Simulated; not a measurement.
Take a crystal in which Hf has been replaced by Ti on all its sites, with the cell rescaled by a rough guess (in some cases also distorted within its space group) and nothing relaxed:

```
CELL_PARAMETERS angstrom
4.25653 0.00000 0.00000
0.00000 4.25653 0.00000
0.00000 0.00000 4.25653
ATOMIC_POSITIONS crystal
Ti 0.50000 0.00000 0.00000
Ti 0.00000 0.50000 0.00000
Ti 0.00000 0.00000 0.50000
Au 0.50000 0.50000 0.50000
```

Level of theory: DFT PBE, scalar-relativistic, plane waves, PAW.

Cutoff 420 eV; k points 10×10×10 on the computed 4-atom cell (Γ-centred); Gaussian smearing, width 0.10 eV; no spin polarisation.

(1) What pressure does the cell carry?

(2) Is it a metal on this mesh?

(3) What is its energy against the elements in their standard states?

Spin-orbit coupling is left out, which matters for the bands of heavy elements.

Answers

(1) The pressure is -13.2 GPa (positive in compression), so the cell would contract.

(2) Yes, a band crosses the Fermi level.

(3) -0.134 eV/atom at this unrelaxed geometry, with the elements in the same functional.

Time and hardware: 3 timed runs behind this needed 5.2 to 14 s of wall time each, on 1 to 4 threads (processor not recorded). Of these: PBE single point, 14 s on one thread. The program was a development build.
